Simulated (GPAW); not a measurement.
Runs of GPAW 26.7.0 on TiSi. Symmetry: Amm2, No. 38, orthorhombic system. Conventional cell: a = 3.799 Å, b = 3.613 Å, c = 4.279 Å, α = 90.00°, β = 90.00°, γ = 90.00°. Around Ti (site symmetry mm2) lie 8 Si at 2.62 to 2.90 Å and 4 Ti at 2.80 Å. Around Si (site symmetry mm2) lie 8 Ti at 2.62 to 2.90 Å and 4 Si at 2.80 Å. The cell comes from a database or a generator and needn't be the stable form of this composition.

```csv
task,level,potentials or basis,U,cell,k mesh,band path,band points,optimizer,fmax,max steps,gap on the mesh (eV),pressure (GPa),relaxed volume (Å³/atom),largest force (eV/Å)
band structure,PBEsol,"PAW data sets generated in the run's folder for this functional, pw",-,as given,7 × 10 × 10,"GXSRAZGYX1A1TY,ZT",80,-,-,-,-,-4.3,-,0.04
band structure,LDA,"the program's PAW data sets (release 1.2.1) made for this functional, pw",-,as given,7 × 10 × 10,"GXSRAZGYX1A1TY,ZT",80,-,-,-,-,-7.8,-,(b)
single point,PBEsol+U,"PAW data sets generated in the run's folder for this functional, pw",Ti d U = 6 eV,as given,7 × 10 × 10,-,-,-,-,-,none,5.4,-,(a)
relaxation of cell and atoms,PBEsol+D4,"PAW data sets generated in the run's folder for this functional, pw",-,relaxed,6 × 8 × 8,-,-,BFGS,0.02 eV/Å,60,none,-0.1,(c),-
relaxation of cell and atoms,PBEsol+D3(BJ)+ATM,"PAW data sets generated in the run's folder for this functional, pw",-,relaxed,6 × 8 × 8,-,-,BFGS,0.02 eV/Å,60,none,-0.1,13.63,-
single point,PBEsol,"PAW data sets generated in the run's folder for this functional, pw",-,as given,7 × 10 × 10,-,-,-,-,-,none,-4.3,-,0.04
single point,PBEsol+U,"PAW data sets generated in the run's folder for this functional, pw",Ti d U = 3 eV,as given,7 × 10 × 10,-,-,-,-,-,none,-0.5,-,0.05
single point,PBEsol+U,"PAW data sets generated in the run's folder for this functional, pw",Ti d U = 4 eV,as given,7 × 10 × 10,-,-,-,-,-,none,1.1,-,0.05
```

Alike in all rows: no spin polarisation; cutoff (eV) 600; smearing fermi-dirac 0.05 eV.

Problem. Estimate the missing entries.

Solution. (a) 0.07; (b) 0.03; (c) 13.91.

Caveats: U without spin polarisation on a metal has little footing (some runs); the U is typed as a test and isn't derived for this compound (some runs); the real-space grid changes only in steps as the cell moves (some runs); pairwise dispersion overbinds metals, which lowers pressure and volume (some runs).

A gap of «none» marks a metal or a gap under the smearing width.

Timing: 8 timed runs behind this (inputs of 2 atoms) took 40 s to 3.8 min of wall time each (median 50 s), on one thread of Arm Neoverse V1. For example: PBEsol single point, 40 s; PBEsol+U single point (3 runs), 44 to 49 s each; LDA band structure, 51 s; PBEsol band structure, 54 s; PBEsol+D4 cell relaxation, 3.8 min. This isn't a like-for-like benchmark. The hosts were shared with other jobs.
